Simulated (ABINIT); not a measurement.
Runs of ABINIT 10.8.3 (patched build) on Ti. Symmetry: P6_3/mmc, No. 194, hexagonal system. Conventional cell: a = 2.950 Å, b = 2.950 Å, c = 4.680 Å, α = 90.00°, β = 90.00°, γ = 120.00°. Around Ti (site symmetry -6m2) lie 12 Ti at 2.89 to 2.95 Å. 

| task | level | potentials or basis | cell | k mesh | cell freedom (optcell) | cutoff smearing ecutsm (Ha) | optimiser (ionmov) | force stop (Ha/bohr) | gap on the mesh (eV) | pressure (GPa) | relaxed volume (Å³/atom) |
| --- | --- | --- | --- | --- | --- | --- | --- | --- | --- | --- | --- |
| relaxation of cell and atoms | LDA | JTH PAW LDA v2.0 | relaxed to 20 GPa | 10 × 10 × 6 | 2 | 0.5 | 2 | 0.0005 | none | 20.1 | - |
| relaxation of cell and atoms | HCTH407 | JTH PAW PBE v2.0 | relaxed | 10 × 10 × 6 | 2 | 0.5 | 2 | 0.0001 | none | 0.0 | (b) |
| relaxation of cell and atoms | revPBE+D3(BJ) | JTH PAW PBE v2.0 | relaxed to 10 GPa | 10 × 10 × 6 | 2 | 0.5 | 2 | 0.0005 | none | 10.0 | - |
| single point | LDA | JTH PAW LDA v2.0 | as given | 8 × 8 × 5 | - | - | - | - | none | -9.5 | - |
| band structure | revPBE | JTH PAW PBE v2.0 | as given | 10 × 10 × 6 | - | - | - | - | none | 1.0 | - |
| band structure | RPBE | JTH PAW PBE v2.0 | as given | 10 × 10 × 6 | - | - | - | - | none | (a) | - |
| relaxation of cell and atoms | revPBE+D3 | JTH PAW PBE v2.0 | relaxed | 10 × 10 × 6 | 1 | 0.5 | 22 | 0.0005 | none | 0.0 | 16.33 |

Alike in all rows: no spin polarisation; cutoff (eV) 408; smearing fermi-dirac 0.05 eV.

Question: Fill in the values left out.

Answer: (a) 1.8; (b) 17.19.

Caveats: the PAW data sets were made with another functional, which shifts forces and pressure a little (some runs); the volume moved by over 15 % (some runs); pairwise dispersion overbinds metals, which lowers pressure and volume (some runs).

A gap of «none» marks a metal or a gap under the smearing width.

Runs at the PBE level aren't shown here.

Wall-clock times with 2 atoms in the input: LDA single point, 9.7 s; RPBE band structure, 32 s; revPBE band structure, 35 s; revPBE+D3 cell relaxation, 85 s; revPBE+D3(BJ) cell relaxation, 1.8 min; LDA cell relaxation, 2.4 min; HCTH407 cell relaxation, 5.4 min. They ran on one thread of Arm Neoverse V1. Launch command: `abinit run.abi > log 2>&1`. Each time covers all that its run computed. The hosts were shared with other jobs.
